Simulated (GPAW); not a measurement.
The system is MnRh.

```
Rh Mn
1.0
     3.04400    0.00000    0.00000
     0.00000    3.04400    0.00000
     0.00000    0.00000    3.04400
Rh Mn
1 1
Direct
  0.50000 0.50000 0.50000
  0.00000 0.00000 0.00000
```

Program: GPAW 26.7.0. Alike in all runs: task band structure; potentials or basis PAW data sets generated in the run's folder for this functional, pw; spin collinear, ferromagnetic start; cell as given; k mesh 9 × 9 × 9; cutoff (eV) 600; smearing fermi-dirac 0.05 eV.

Problem. Order these runs on this cell by their pressure, lowest first.
A. level PBEsol+U; U Mn d U = 3 eV
B. level PBEsol+U; U Mn d U = 8 eV
C. level PBEsol+U; U Mn d U = 6 eV
D. level PBEsol
E. level PBEsol+U; U Mn d U = 2 eV

Solution. D (-8.6 GPa), E (-1.2 GPa), A (3.3 GPa), C (12.7 GPa), B (16.1 GPa).

Caveats: the U is typed as a test and isn't derived for this compound (some runs).

Not every run made on this cell is shown here.

Timing: 5 timed runs behind this (inputs of 2 atoms) took 73 to 96 s of wall time each (median 90 s), on one thread of Arm Neoverse V1 or Intel Xeon Platinum 8488C (Sapphire Rapids). The hosts were shared, so the times are rough.
